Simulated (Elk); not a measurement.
# Si2Mo (I4/mmm) in Elk: equation of state, part 2 of 2

Elk 11.2.3 (patched build). Earlier steps stand in the parts before.

**5. Equation of state, PBEsol, 13.42 Å³/atom**

Input file elk.in:

```
tasks
  0

xctype
  22

rgkmax
  10.0

gmaxvr
  20.0

lmaxapw
  10

lmaxo
  10

nrmtscf
  1.5

nxlo
  2

lorbcnd
  .true.

nempty
  8

epspot
  1e-06

epsengy
  1e-05

maxscl
  120

stype
  3

swidth
  0.001837466

tforce
  .true.

sppath
  './'

avec
  -3.02356179940 3.02356179940 7.42756853284
  3.02356179940 -3.02356179940 7.42756853284
  3.02356179940 3.02356179940 -7.42756853284

atoms
  2
  'Mo.in'
  1
  0.0000000000 0.0000000000 0.0000000000   0.000 0.000 0.000
  'Si.in'
  2
  0.6670000000 0.6670000000 0.0000000000   0.000 0.000 0.000
  0.3330000000 0.3330000000 0.0000000000   0.000 0.000 0.000

ngridk
  12 12 12
```

Input file Mo.in:

```
 'Mo'                                       : spsymb
 'molybdenum'                               : spname
  -42.0000                                  : spzn
   174887.9214                              : spmass
  0.308607E-06    2.5100    48.6428    600    : rminsp, rmt, rmaxsp, nrmt
  15                                        : nstsp
   1   0   1   2.00000  T                   : nsp, lsp, ksp, occsp, spcore
   2   0   1   2.00000  T
   2   1   1   2.00000  T
   2   1   2   4.00000  T
   3   0   1   2.00000  T
   3   1   1   2.00000  T
   3   1   2   4.00000  T
   3   2   2   4.00000  T
   3   2   3   6.00000  T
   4   0   1   2.00000  F
   4   1   1   2.00000  F
   4   1   2   4.00000  F
   4   2   2   3.00000  F
   4   2   3   2.00000  F
   5   0   1   1.00000  F
   1                                        : apword
    0.1500   0  F                           : apwe0, apwdm, apwve
   0                                        : nlx
   6                                        : nlorb
   0   2                                    : lorbl, lorbord
    0.1500   0  F                           : lorbe0, lorbdm, lorbve
    0.1500   1  F
   1   2                                    : lorbl, lorbord
    0.1500   0  F                           : lorbe0, lorbdm, lorbve
    0.1500   1  F
   2   2                                    : lorbl, lorbord
    0.1500   0  F                           : lorbe0, lorbdm, lorbve
    0.1500   1  F
   0   2                                    : lorbl, lorbord
    0.1500   0  F                           : lorbe0, lorbdm, lorbve
   -2.3643   0  T
   1   2                                    : lorbl, lorbord
    0.1500   0  F                           : lorbe0, lorbdm, lorbve
   -1.3863   0  T
   2   2                                    : lorbl, lorbord
    0.1500   0  F                           : lorbe0, lorbdm, lorbve
   -0.1404   0  T
```

Input file Si.in:

```
 'Si'                                       : spsymb
 'silicon'                                  : spname
  -14.0000                                  : spzn
   51196.73458                              : spmass
  0.534522E-06    2.1200    46.0261    400    : rminsp, rmt, rmaxsp, nrmt
   7                                        : nstsp
   1   0   1   2.00000  T                   : nsp, lsp, ksp, occsp, spcore
   2   0   1   2.00000  T
   2   1   1   2.00000  T
   2   1   2   4.00000  T
   3   0   1   2.00000  F
   3   1   1   1.00000  F
   3   1   2   1.00000  F
   1                                        : apword
    0.1500   0  F                           : apwe0, apwdm, apwve
   0                                        : nlx
  3    : nlorb
   0   2                                    : lorbl, lorbord
    0.1500   0  F                           : lorbe0, lorbdm, lorbve
    0.1500   1  F
   1   2                                    : lorbl, lorbord
    0.1500   0  F                           : lorbe0, lorbdm, lorbve
    0.1500   1  F
   2   2
    0.3000   0  F
    0.3000   1  F
```

Potentials or basis: APW+lo converged.

The run is started by

```console
> OMP_NUM_THREADS=4 elk
```

INFO.OUT:

```text
┌─────────────────────────┐
│ Elk code version 11.2.3 │
└─────────────────────────┘

All units are atomic (Hartree, Bohr, etc.)

┌─────────────────────────────────────────────────┐
│ Ground-state run starting from atomic densities │
└─────────────────────────────────────────────────┘

Lattice vectors :
  -3.023561799       3.023561799       7.427568533
   3.023561799      -3.023561799       7.427568533
   3.023561799       3.023561799      -7.427568533

Reciprocal lattice vectors :
 -0.1018700175E-16   1.039037024      0.4229638057
   1.039037024     -0.1018700175E-16  0.4229638057
   1.039037024       1.039037024      0.6908978100E-17

Unit cell volume      :    271.6091262
Brillouin zone volume :   0.9132617041

Muffin-tin inner radius fraction :   0.1000000000E-01

Nuclei treated as point charges

Species : 1 (Mo)
 parameters loaded from : Mo.in
 name : molybdenum
 nuclear charge    :   -42.00000000
 electronic charge :    42.00000000
 atomic mass :    174887.9214
 muffin-tin radius :    2.510000000
 number of radial points in muffin-tin :    897
 inner part over the whole radius :   0.9978208850E-02
 number on inner part of muffin-tin    :    644
 approximate nuclear radius :   0.8334154960E-04
 number of mesh points to nuclear radius :    331
 atomic positions (lattice), magnetic fields (Cartesian) :
  1 :   0.00000000  0.00000000  0.00000000    0.00000000  0.00000000  0.00000000

Species : 2 (Si)
 parameters loaded from : Si.in
 name : silicon
 nuclear charge    :   -14.00000000
 electronic charge :    14.00000000
 atomic mass :    51196.73458
 muffin-tin radius :    2.120000000
 number of radial points in muffin-tin :    597
 inner part over the whole radius :   0.9988214693E-02
 number on inner part of muffin-tin    :    421
 approximate nuclear radius :   0.5963282101E-04
 number of mesh points to nuclear radius :    197
 atomic positions (lattice), magnetic fields (Cartesian) :
  1 :  -0.33300000 -0.33300000  0.00000000    0.00000000  0.00000000  0.00000000
  2 :   0.33300000  0.33300000  0.00000000    0.00000000  0.00000000  0.00000000

Total number of atoms per unit cell :    3
Total muffin-tin volume :    146.0610494
 ratio of muffin-tin to unit cell volume :   0.5377619354

Spin treatment :
 spin-unpolarised

Number of Bravais lattice symmetries :   16
Number of crystal symmetries         :   16
Crystal has inversion symmetry
Real symmetric eigensolver will be used

k-point grid :     12    12    12
k-point offset :    0.000000000       0.000000000       0.000000000
k-point set is reduced with full crystal symmetry group
Total number of k-points :      163

Muffin-tin radius times maximum |G+k| :    10.00000000
 using average radius
Maximum |G+k| for APW functions       :    4.444444444
Maximum (1/2)|G+k|²                   :    9.876543210
Maximum |G| for potential and density :    20.00000000
Constant for pseudocharge density :   13
 order of it for each species :   20  20
 order of it for pair densities of each species (exact exchange by exxq0 0: 24) :   20  17
Radial integration step length :    1

G-vector grid sizes :     56    56    56
Number of G-vectors :    36679

Maximum angular momentum used for
 APW functions            :   10
 outer part of muffin-tin :   10
 inner part of muffin-tin :    2

Total nuclear charge    :   -70.00000000
Total core charge       :    48.00000000
Total valence charge    :    22.00000000
Total excess charge     :    0.000000000
Total electronic charge :    70.00000000

Effective Wigner radius, rₛ :   0.9748083405

Number of empty states         :     24
Total number of valence states :     36
Total number of core states    :     48

Conduction state local-orbitals added automatically
Third-order local-orbitals added for an l without core states : F
Total number of local-orbitals :    447

Exchange-correlation functional :     22     0     0
 PBEsol, Phys. Rev. Lett. 100, 136406 (2008)
 gradient requirement :    1
 generalised gradient approximation (GGA)

Smearing type :    3
[... 16 lines left out ...]

Energies :
 Fermi                       :     0.33316012247669
 sum of occupied eigenvalues :     -2717.9624389437
 electron kinetic            :      4770.6366691882
 core electron kinetic       :      4668.4676297023
 Coulomb                     :     -9235.8360629745
 Coulomb potential           :     -7280.5998843585
 nuclear-nuclear             :     -610.29521233485
 electron-nuclear            :     -9983.9424644681
 Madelung                    :     -5595.5361207952
 xc potential                :     -207.99922377333
 exchange                    :     -158.42556693080
 correlation                 :     -3.8012969058612
 electron entropic           :    -0.12392424528329E-03
 total energy                :     -4627.4263815472
[... 9 lines left out ...]
Charges :
 core                        :    48.00000000
 valence                     :    22.00000000
 interstitial                :    5.573950035
 muffin-tins (core leakage)
  species : 1 (Mo)
   atom 1                    :    39.90903639     ( -0.4351125220E-06)
  species : 2 (Si)
   atom 1                    :    12.25850679     (  0.2164782630E-02)
   atom 2                    :    12.25850679     (  0.2164782630E-02)
 total in muffin-tins        :    64.42604997
 total calculated charge     :    69.99567739
 total charge                :    70.00000000
 error                       :   0.4322612920E-02

┌─────────────────┐
│ Loop number : 2 │
└─────────────────┘

Energies :
 Fermi                       :     0.33382296323997
 sum of occupied eigenvalues :     -2717.9954708200
 electron kinetic            :      4770.5888819529
 core electron kinetic       :      4668.3299691426
 Coulomb                     :     -9235.9850766749
 Coulomb potential           :     -7280.3942892372
 nuclear-nuclear             :     -610.29521233485
 electron-nuclear            :     -9984.4518395544
 Madelung                    :     -5595.7879320563
 xc potential                :     -208.19006353564
 exchange                    :     -158.43585559777
 correlation                 :     -3.8014570881742
 electron entropic           :    -0.11534048145741E-03
 total energy                :     -4627.6336227484
[... 9 lines left out ...]
Charges :
 core                        :    48.00000000
 valence                     :    22.00000000
 interstitial                :    5.565365103
 muffin-tins (core leakage)
  species : 1 (Mo)
   atom 1                    :    39.93118642     ( -0.4369564266E-06)
  species : 2 (Si)
   atom 1                    :    12.25172424     (  0.2164347258E-02)
   atom 2                    :    12.25172424     (  0.2164347258E-02)
 total in muffin-tins        :    64.43463490
 total calculated charge     :    69.99567823
 total charge                :    70.00000000
 error                       :   0.4321765418E-02

RMS change in Kohn-Sham potential (target) :   0.3378050825     (  0.1000000000E-05)
Absolute change in total energy (target)   :   0.2072412012     (  0.1000000000E-04)

[... 14 loops left out; their totals and residuals stand in TOTENERGY.OUT and RMSDVS.OUT ...]

┌──────────────────┐
│ Loop number : 17 │
└──────────────────┘

Energies :
 Fermi                       :     0.46936321040492
 sum of occupied eigenvalues :     -2711.1300259738
 electron kinetic            :      4776.2964874193
 core electron kinetic       :      4668.7907350621
 Coulomb                     :     -9240.2480837701
 Coulomb potential           :     -7274.2220002703
 nuclear-nuclear             :     -610.29521233485
 electron-nuclear            :     -9999.2281596037
 Madelung                    :     -5603.1370836349
 xc potential                :     -213.20451312275
 exchange                    :     -158.76905425568
 correlation                 :     -3.8051755768013
 electron entropic           :    -0.81795693977893E-04
 total energy                :     -4626.5259079790
[... 9 lines left out ...]
Charges :
 core                        :    48.00000000
 valence                     :    22.00000000
 interstitial                :    5.276099418
 muffin-tins (core leakage)
  species : 1 (Mo)
   atom 1                    :    40.51491155     ( -0.4857316043E-06)
  species : 2 (Si)
   atom 1                    :    12.10449452     (  0.2048095483E-02)
   atom 2                    :    12.10449452     (  0.2048095483E-02)
 total in muffin-tins        :    64.72390058
 total calculated charge     :    69.99590961
 total charge                :    70.00000000
 error                       :   0.4090394762E-02

RMS change in Kohn-Sham potential (target) :   0.5397142173E-08 (  0.1000000000E-05)
Absolute change in total energy (target)   :   0.6539275091E-05 (  0.1000000000E-04)

Convergence targets achieved

┌──────────────────┐
│ Loop number : 18 │
└──────────────────┘

Energies :
 Fermi                       :     0.46936321373817
 sum of occupied eigenvalues :     -2711.1300256469
 electron kinetic            :      4776.2964878817
 core electron kinetic       :      4668.7907355854
 Coulomb                     :     -9240.2480839279
 Coulomb potential           :     -7274.2220004469
 nuclear-nuclear             :     -610.29521233485
 electron-nuclear            :     -9999.2281597396
 Madelung                    :     -5603.1370837045
 xc potential                :     -213.20451308172
 exchange                    :     -158.76905425796
 correlation                 :     -3.8051755767053
 electron entropic           :    -0.81795693862205E-04
 total energy                :     -4626.5259076766
[... 9 lines left out ...]
Charges :
 core                        :    48.00000000
 valence                     :    22.00000000
 interstitial                :    5.276099413
 muffin-tins (core leakage)
  species : 1 (Mo)
   atom 1                    :    40.51491155     ( -0.4857319595E-06)
  species : 2 (Si)
   atom 1                    :    12.10449452     (  0.2048095469E-02)
   atom 2                    :    12.10449452     (  0.2048095469E-02)
 total in muffin-tins        :    64.72390059
 total calculated charge     :    69.99590961
 total charge                :    70.00000000
 error                       :   0.4090394734E-02

┌──────────────────────────────┐
│ Self-consistent loop stopped │
└──────────────────────────────┘

Warning : core states of species 2 leak from the muffin-tin :   0.2048095469E-02

Wrote STATE.OUT

Warning : forces can be off the total's slope at a low rgkmax or by a GGA

Forces :
 species :    1 (Mo)
  atom :    1
   Hellmann-Feynman          :     0.00000000    0.00000000   -0.00000000
   IBS                       :     0.00000000    0.00000000   -0.00000000
   total force               :     0.00000000    0.00000000   -0.00000000
   total magnitude           :     0.00000000
 species :    2 (Si)
  atom :    1
   Hellmann-Feynman          :    -0.00000000    0.00000000    0.01297208
   IBS                       :     0.00000000   -0.00000000   -0.01928761
   total force               :     0.00000000   -0.00000000   -0.00631554
   total magnitude           :     0.00631554
  atom :    2
   Hellmann-Feynman          :     0.00000000   -0.00000000   -0.01297208
   IBS                       :    -0.00000000    0.00000000    0.01928761
   total force               :    -0.00000000    0.00000000    0.00631554
   total magnitude           :     0.00631554
```

Wall time 4.6 min (4 threads of Arm Neoverse V1, shared host); peak memory 0.45 GiB.

Results:

| Item | Value |
| --- | --- |
| Free energy | -125894.1835 eV |
| Largest force | 0.325 eV/Å |
| Band gap on the k mesh | none (metal or under the smearing width) |
| Density of states at the Fermi level | 0.26 states/eV per cell |

Caveat: forces at this basis size can be off by some per cent; some core charge leaks from the spheres.

**6. Equation of state, PBEsol, 13.68 Å³/atom (volume scaled by 1.02)**

elk.in: that of step 5 with these lines changed.

```diff
@@ -52,5 +52,5 @@
 avec
-  -3.02356179940 3.02356179940 7.42756853284
-  3.02356179940 -3.02356179940 7.42756853284
-  3.02356179940 3.02356179940 -7.42756853284
+  -3.04358597104 3.04358597104 7.47675916192
+  3.04358597104 -3.04358597104 7.47675916192
+  3.04358597104 3.04358597104 -7.47675916192
```

Mo.in is that of step 5.

Si.in is that of step 5.

Potentials or basis: APW+lo converged.

The run is started by

```console
> OMP_NUM_THREADS=4 elk
```

Run time: 5.3 min. Hardware: 4 threads of Arm Neoverse V1, shared host; peak memory 0.46 GiB.

It converged, with:

```yaml
Free_energy: -125894.1601 eV
Largest_force: 0.354 eV/Å
Band_gap_on_the_k_mesh: none (metal or under the smearing width)
Density_of_states_at_the_Fermi_level: 0.27 states/eV per cell
```

Caveat: forces at this basis size can be off by some per cent; some core charge leaks from the spheres.

**7. Equation of state, PBEsol, 13.95 Å³/atom (volume scaled by 1.04)**

elk.in: that of step 6 with these lines changed.

```diff
@@ -52,5 +52,5 @@
 avec
-  -3.04358597104 3.04358597104 7.47675916192
-  3.04358597104 -3.04358597104 7.47675916192
-  3.04358597104 3.04358597104 -7.47675916192
+  -3.06335007007 3.06335007007 7.52531090654
+  3.06335007007 -3.06335007007 7.52531090654
+  3.06335007007 3.06335007007 -7.52531090654
```

Mo.in is that of step 6.

Si.in is that of step 6.

The run is started by

```console
> OMP_NUM_THREADS=4 elk
```

It took 5.9 min on 4 threads of Arm Neoverse V1, shared host; peak memory 0.48 GiB.

The run converged. Its results:

* Free energy: -125894.1177 eV
* Largest force: 0.381 eV/Å
* Band gap on the k mesh: none (metal or under the smearing width)
* Density of states at the Fermi level: 0.28 states/eV per cell

Caveat: forces at this basis size can be off by some per cent; some core charge leaks from the spheres.

**8. Equation of state, PBEsol, 14.22 Å³/atom (volume scaled by 1.06)**

elk.in: that of step 7 with these lines changed.

```diff
@@ -52,5 +52,5 @@
 avec
-  -3.06335007007 3.06335007007 7.52531090654
-  3.06335007007 -3.06335007007 7.52531090654
-  3.06335007007 3.06335007007 -7.52531090654
+  -3.08286238010 3.08286238010 7.57324411545
+  3.08286238010 -3.08286238010 7.57324411545
+  3.08286238010 3.08286238010 -7.57324411545
```

Mo.in is that of step 7.

Si.in is that of step 7.

The run is started by

```console
> OMP_NUM_THREADS=4 elk
```

Wall time 6.1 min (4 threads of Arm Neoverse V1, shared host); peak memory 0.48 GiB.

Results (log left out):

```
Free energy                          : -125894.0584 eV
Largest force                        : 0.406 eV/Å
Band gap on the k mesh               : none (metal or under the smearing width)
Density of states at the Fermi level : 0.29 states/eV per cell
```

Caveat: forces at this basis size can be off by some per cent; some core charge leaks from the spheres.

**9. Equation of state, PBEsol**

Potentials or basis: APW+lo converged.

No new run: the results of the series are fitted here.

What came out:

* Equilibrium volume: 13.26 Å³/atom
* Bulk modulus at fixed shape and positions: 222 GPa
* Pressure derivative of the bulk modulus: 4.4

Energy against volume, from the lowest point:
| volume (Å³/atom) | energy (meV/atom) |
| --- | --- |
| 12.611 | 23.14 |
| 12.879 | 7.17 |
| 13.148 | 0.00 |
| 13.416 | 0.72 |
| 13.684 | 8.50 |
| 13.953 | 22.62 |
| 14.221 | 42.41 |

Caveat: the cell was scaled at fixed shape and fractional positions, which overstates the stiffness of a crystal with free parameters, most of all of layers and chains.
